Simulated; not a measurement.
**Ta: the effect of functional**

Crystal: Ta.

```
Ta
1.0
     2.84116    0.00000    0.00000
    -1.42058    2.46052    0.00000
     0.00000    0.00000    5.06081
Ta
2
Direct
  0.33333 0.66667 0.25000
  0.66667 0.33333 0.75000
```

This isn't the form of Ta at room conditions, which is bcc.

The cell isn't the ideal one: volume scaled by 0.94.

Alike in all runs:

- Program: an electronic-structure code
- Task: single point
- Potentials or basis: all-electron LAPW, scalar-relativistic
- Cutoff: 266 eV (chosen from the basis error)
- Basis error allowed: 0.001 eV/atom
- k mesh: 11 × 11 × 5
- Occupations: fermi-dirac, width 0.05 eV
- Spin: no spin polarisation

Problem. One run gave: pressure 9.1 GPa. Which functional did it use?
A. r2SCAN
B. PBEsol
C. LDA

Solution. A.

| functional | pressure (GPa) |
| --- | --- |
| LDA | -0.4 |
| PBEsol | 4.8 |
| r2SCAN | 9.1 |

Time and hardware: 3 timed runs behind this (inputs of 2 atoms) needed 83 s to 2.1 min of wall time each, on one thread of Intel Xeon at 2.5 GHz (Skylake/Cascade Lake). The hosts were shared, and the program was a development build.
